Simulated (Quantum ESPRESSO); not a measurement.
# MnS (Fm-3m) in Quantum ESPRESSO: notebook, part 4 of 4

Quantum ESPRESSO 7.5. The steps go on from the part before.

**5. Energy-loss spectrum, PBE**

pw.in

```
&CONTROL
  calculation = 'scf'
  prefix = 'pwscf'
  outdir = './tmp'
  pseudo_dir = './pseudo'
  tprnfor = .true.
  tstress = .true.
  disk_io = 'low'
/
&SYSTEM
  ibrav = 0
  nat = 2
  ntyp = 2
  ecutwfc = 70
  nbnd = 17
  occupations = 'smearing'
  smearing = 'mp'
  degauss = 0.00999582
/
&ELECTRONS
  conv_thr = 4d-10
  electron_maxstep = 120
  mixing_beta = 0.5
/
ATOMIC_SPECIES
Mn    54.9380 Mn_ONCV_PBE-1.2.upf
S     32.0600 S_ONCV_PBE-1.2.upf
CELL_PARAMETERS angstrom
   0.0000000000    2.6045000000    2.6045000000
   2.6045000000    0.0000000000    2.6045000000
   2.6045000000    2.6045000000    0.0000000000
ATOMIC_POSITIONS crystal
Mn     0.0000000000    0.0000000000    0.0000000000
S      0.5000000000    0.5000000000    0.5000000000
K_POINTS automatic
5 5 5 0 0 0
```

scf2.in

```
&CONTROL
  calculation = 'scf'
  prefix = 'pwscf'
  outdir = './tmp'
  pseudo_dir = './pseudo'
  tprnfor = .true.
  tstress = .true.
  disk_io = 'low'
/
&SYSTEM
  ibrav = 0
  nat = 2
  ntyp = 2
  ecutwfc = 70
  nbnd = 17
  occupations = 'smearing'
  smearing = 'mp'
  degauss = 0.00999582
/
&ELECTRONS
  conv_thr = 1d-11
  electron_maxstep = 120
  mixing_beta = 0.5
  startingpot = 'file'
  startingwfc = 'file'
/
ATOMIC_SPECIES
Mn    54.9380 Mn_ONCV_PBE-1.2.upf
S     32.0600 S_ONCV_PBE-1.2.upf
CELL_PARAMETERS angstrom
   0.0000000000    2.6045000000    2.6045000000
   2.6045000000    0.0000000000    2.6045000000
   2.6045000000    2.6045000000    0.0000000000
ATOMIC_POSITIONS crystal
Mn     0.0000000000    0.0000000000    0.0000000000
S      0.5000000000    0.5000000000    0.5000000000
K_POINTS automatic
5 5 5 0 0 0
```

eels.in

```
&LR_INPUT
  prefix = 'pwscf'
  outdir = './tmp'
  restart_step = 5000
  restart = .false.
/
&LR_CONTROL
  calculator = 'lanczos'
  approximation = 'TDDFT'
  q1 = 0.01692266932
  q2 = 0.01692266932
  q3 = 0.01692266932
  itermax = 400
/
```

spectrum.in

```
&LR_INPUT
  prefix = 'pwscf'
  outdir = './tmp'
  eels = .true.
  itermax0 = 400
  itermax = 20000
  extrapolation = 'osc'
  epsil = 0.03
  units = 1
  start = 0
  end = 40
  increment = 0.2
/
```

Potentials or basis: SG15 PBE 1.2.

Command:

```console
OMP_NUM_THREADS=1 pw.x -in pw.in > pw.out
OMP_NUM_THREADS=1 pw.x -in scf2.in > scf2.out
OMP_NUM_THREADS=1 turbo_eels.x -in eels.in > eels.out
OMP_NUM_THREADS=1 turbo_spectrum.x -in spectrum.in > spectrum.out
```

pw.out:

```text
This program is part of the open-source Quantum ESPRESSO suite
     for quantum simulation of materials; please cite
[... 9 lines left out ...]
     --------------------
     sticks:   dense  smooth     PW     G-vecs:    dense   smooth      PW
     Sum         931     931    283                18883    18883    3119

     Using Slab Decomposition

     bravais-lattice index     =            0
     lattice parameter (alat)  =       6.9605  a.u.
     unit-cell volume          =     238.4513 (a.u.)^3
     number of atoms/cell      =            2
     number of atomic types    =            2
     number of electrons       =        21.00
     number of Kohn-Sham states=           17
     kinetic-energy cutoff     =      70.0000  Ry
     charge density cutoff     =     280.0000  Ry
     scf convergence threshold =      4.0E-10
     mixing beta               =       0.5000
     number of iterations used =            8  plain     mixing
     Exchange-correlation= PBE
                           (   1   4   3   4   0   0   0)

     celldm(1)=   6.960465  celldm(2)=   0.000000  celldm(3)=   0.000000
     celldm(4)=   0.000000  celldm(5)=   0.000000  celldm(6)=   0.000000

     crystal axes: (cart. coord. in units of alat)
               a(1) = (   0.000000   0.707107   0.707107 )
               a(2) = (   0.707107   0.000000   0.707107 )
               a(3) = (   0.707107   0.707107   0.000000 )

     reciprocal axes: (cart. coord. in units 2 pi/alat)
               b(1) = ( -0.707107  0.707107  0.707107 )
               b(2) = (  0.707107 -0.707107  0.707107 )
               b(3) = (  0.707107  0.707107 -0.707107 )

     PseudoPot. # 1 for Mn read from file:
     Mn_ONCV_PBE-1.2.upf
     Pseudo is Norm-conserving, Zval = 15.0
     Generated using ONCVPSP code by D. R. Hamann
     Using radial grid of  602 points,  6 beta functions with:
                l(1) =   0
                l(2) =   0
                l(3) =   1
                l(4) =   1
                l(5) =   2
                l(6) =   2

     PseudoPot. # 2 for S  read from file:
     S_ONCV_PBE-1.2.upf
     Pseudo is Norm-conserving, Zval =  6.0
     Generated using ONCVPSP code by D. R. Hamann
     Using radial grid of  602 points,  4 beta functions with:
                l(1) =   0
                l(2) =   0
                l(3) =   1
                l(4) =   1

     atomic species   valence    mass     pseudopotential
     Mn               15.00    54.93800     Mn( 1.00)
     S                 6.00    32.06000     S ( 1.00)

     48 Sym. Ops., with inversion, found

   Cartesian axes

     site n.     atom                  positions (alat units)
         1        Mn     tau(   1) = (   0.0000000   0.0000000   0.0000000  )
         2        S      tau(   2) = (   0.7071068   0.7071068   0.7071068  )

     number of k points=    10  Methfessel-Paxton smearing, width (Ry)=  0.0100
                       cart. coord. in units 2pi/alat
        k(    1) = (   0.0000000   0.0000000   0.0000000), wk =   0.0160000
        k(    2) = (   0.1414214   0.1414214  -0.1414214), wk =   0.1280000
        k(    3) = (   0.2828427   0.2828427  -0.2828427), wk =   0.1280000
        k(    4) = (   0.2828427  -0.0000000   0.0000000), wk =   0.0960000
        k(    5) = (   0.4242641   0.1414214  -0.1414214), wk =   0.3840000
        k(    6) = (  -0.1414214  -0.4242641   0.4242641), wk =   0.3840000
        k(    7) = (   0.0000000  -0.2828427   0.2828427), wk =   0.1920000
        k(    8) = (   0.5656854  -0.0000000   0.0000000), wk =   0.0960000
        k(    9) = (   0.0000000  -0.5656854   0.5656854), wk =   0.1920000
        k(   10) = (  -0.1414214  -0.4242641   0.7071068), wk =   0.3840000

     Dense  grid:    18883 G-vectors     FFT dimensions: (  40,  40,  40)

     Initial potential from superposition of free atoms

     starting charge      20.9350, renormalised to      21.0000
     Starting wfcs are random

     Self-consistent Calculation

     iteration #  1     ecut=    70.00 Ry     beta= 0.50
     Davidson diagonalization with overlap
     ethr =  1.00E-02,  avg # of iterations = 10.3

     Threshold (ethr) on eigenvalues was too large:
     Diagonalizing with lowered threshold

     Davidson diagonalization with overlap
     ethr =  2.02E-04,  avg # of iterations =  3.0

     total energy              =    -219.41902323 Ry
     estimated scf accuracy    <       0.04523396 Ry
[... 50 lines left out ...]
     iteration #  9     ecut=    70.00 Ry     beta= 0.50
     Davidson diagonalization with overlap
     ethr =  5.01E-12,  avg # of iterations =  2.8

     End of self-consistent calculation

          k = 0.0000 0.0000 0.0000 (  2397 PWs)   bands (ev):

   -69.0105 -37.7655 -37.7655 -37.7655  -4.2726   8.3489   8.3489   8.3489
     9.1979   9.1979   9.1979   9.2063   9.2063  12.5993  19.5110  19.5110
    19.5110

          k = 0.1414 0.1414-0.1414 (  2361 PWs)   bands (ev):
[... 19 lines left out ...]
   -69.0100 -37.7724 -37.7679 -37.7676  -3.2601   4.7126   6.3512   6.7821
     9.2343   9.8253  10.0955  10.5105  11.1335  14.6379  16.3228  18.0170
    18.8334

          k =-0.1414-0.4243 0.4243 (  2351 PWs)   bands (ev):

   -69.0099 -37.7737 -37.7692 -37.7674  -2.9793   4.1868   5.8718   6.4038
     9.7911   9.8822  10.0543  10.7638  11.5609  14.6568  16.3203  17.5784
    18.7878

          k = 0.0000-0.2828 0.2828 (  2371 PWs)   bands (ev):
[... 13 lines left out ...]
   -69.0098 -37.7732 -37.7705 -37.7687  -2.8810   4.8313   5.6303   6.6273
     9.0916  10.0318  10.1344  10.2178  10.2765  13.2880  16.9678  19.4343
    20.5294

          k =-0.1414-0.4243 0.7071 (  2358 PWs)   bands (ev):

   -69.0098 -37.7726 -37.7705 -37.7685  -2.9228   4.7719   5.7607   6.1611
     9.5849   9.9061  10.0666  10.1387  10.7184  14.8802  16.9836  17.3817
    19.4334

     the Fermi energy is    10.0554 ev

!    total energy              =    -219.43103094 Ry
     estimated scf accuracy    <          3.8E-11 Ry
     smearing contrib. (-TS)   =      -0.00166848 Ry
     internal energy E=F+TS    =    -219.42936247 Ry

     The total energy is F=E-TS. E is the sum of the following terms:
     one-electron contribution =    -116.50160281 Ry
     hartree contribution      =      64.73195500 Ry
     xc contribution           =     -26.16643255 Ry
     ewald contribution        =    -141.49328211 Ry

     convergence has been achieved in   9 iterations

     Forces acting on atoms (cartesian axes, Ry/au):

     atom    1 type  1   force =    -0.00000000    0.00000000    0.00000000
     atom    2 type  2   force =     0.00000000   -0.00000000   -0.00000000

     Total force =     0.000000     Total SCF correction =     0.000000

     Computing stress (Cartesian axis) and pressure

          total   stress  (Ry/bohr**3)                   (kbar)     P=     -229.40
  -0.00155946  -0.00000000  -0.00000000         -229.40       -0.00       -0.00
  -0.00000000  -0.00155946  -0.00000000           -0.00     -229.40       -0.00
  -0.00000000  -0.00000000  -0.00155946           -0.00       -0.00     -229.40

=------------------------------------------------------------------------------=
   JOB DONE.
=------------------------------------------------------------------------------=
```

scf2.out:

```text
This program is part of the open-source Quantum ESPRESSO suite
     for quantum simulation of materials; please cite
[... 9 lines left out ...]
     --------------------
     sticks:   dense  smooth     PW     G-vecs:    dense   smooth      PW
     Sum         931     931    283                18883    18883    3119
[... 197 lines left out ...]
  -0.00155952   0.00000000   0.00000000         -229.41        0.00        0.00
   0.00000000  -0.00155952   0.00000000            0.00     -229.41        0.00
   0.00000000   0.00000000  -0.00155952            0.00        0.00     -229.41

=------------------------------------------------------------------------------=
   JOB DONE.
=------------------------------------------------------------------------------=
```

Wall time 6.8 min (1 thread of Arm Neoverse V1, shared host); peak memory 0.28 GiB.

Results:

```yaml
Free_energy: -2985.5113 eV
Pressure: -22.9 GPa
Band_gap_on_the_k_mesh: none (metal or under the smearing width)
Peak_of_the_energy-loss_function: 20.4 eV
```

Levels at points of the mesh, in eV from the Fermi level:
```
           k point  band 6  band 7  band 8  band 9  band 10  band 11  band 12  band 13  band 14  band 15
(0.00, 0.00, 0.00)   -1.71   -1.71   -1.71   -0.86    -0.86    -0.86    -0.85    -0.85     2.54     9.46
```

Energy-loss function at q = [0.02887, 0.02887, 0.02887] (Å⁻¹, cartesian):
| energy (eV) | loss |
| --- | --- |
| 0.0 | 0.000 |
| 1.8 | 0.010 |
| 3.4 | 0.059 |
| 5.2 | 0.131 |
| 7.0 | 0.196 |
| 8.6 | 0.265 |
| 10.4 | 0.369 |
| 12.2 | 0.515 |
| 13.8 | 0.685 |
| 15.6 | 0.933 |
| 17.4 | 1.289 |
| 19.0 | 1.658 |
| 20.8 | 1.783 |
| 22.4 | 1.595 |
| 24.2 | 1.302 |
| 26.0 | 0.949 |
| 27.6 | 0.644 |
| 29.4 | 0.419 |
| 31.2 | 0.310 |
| 32.8 | 0.260 |
| 34.6 | 0.213 |
| 36.4 | 0.167 |
| 38.0 | 0.137 |
| 39.8 | 0.116 |

Caveat: the k mesh is coarse (spacing up to 0.42 Å⁻¹), so the values aren't converged; the wave vector is under the mesh spacing, so the intraband response is poorly sampled; the Lanczos chain is short for so many electrons, so humps in the spectrum may be artefacts; so large a pressure means that the cell lies far from this level's equilibrium, or that cutoff or potentials fall short; the run has no spin polarisation; semilocal functionals often make such compounds metallic where correlation or magnetic order opens a gap, which also shifts bond lengths. Spin polarisation is off, so any magnetic state and its effect on volume and gap are missing.

**6. Summary**

| task | level | potentials or basis | spin | cell | k mesh | cutoff (eV) | smearing | form of the LDA correlation | mixing beta | q mesh | iterations | mesh quality | gap on the mesh (eV) | pressure (GPa) | moment (μB) |
| --- | --- | --- | --- | --- | --- | --- | --- | --- | --- | --- | --- | --- | --- | --- | --- |
| phonon dispersion | LDA | GBRV 1.5 LDA | collinear, ferromagnetic start | relaxed | 10 × 10 × 10 | 612 | cold 0.2 eV | PZ81 | 0.3 | 2 × 2 × 2 | - | not flagged | none | -0.1 | 3.61 |
| phonon dispersion | PBE | GBRV 1.5 PBE | collinear, ferromagnetic start | relaxed | 10 × 10 × 10 | 612 | cold 0.2 eV | - | 0.3 | 2 × 2 × 2 | - | not flagged | none | 0.0 | 4.56 |
| phonon dispersion | PBEsol | GBRV 1.5 PBEsol | collinear, ferromagnetic start | relaxed | 10 × 10 × 10 | 612 | cold 0.2 eV | - | 0.3 | 2 × 2 × 2 | - | not flagged | none | 0.0 | 4.13 |
| energy-loss spectrum | PBE | SG15 PBE 1.2 | off | as given | 5 × 5 × 5 | 952 | methfessel-paxton 0.136 eV | - | 0.5 | - | 400 | coarse | none | -22.9 | - |

Caveats: some runs use coarse meshes; semilocal functionals often make such compounds metallic where correlation or magnetic order opens a gap, which also shifts bond lengths; a cell with one magnetic atom can't hold antiferromagnetic order, which such compounds often take (some runs); some modes are imaginary (some runs); the wave vector is under the mesh spacing, so the intraband response is poorly sampled (some runs); the Lanczos chain is short for so many electrons, so humps in the spectrum may be artefacts (some runs); so large a pressure means that the cell lies far from this level's equilibrium, or that cutoff or potentials fall short (some runs).

Absolute energies hang on the potentials; compare differences alone.
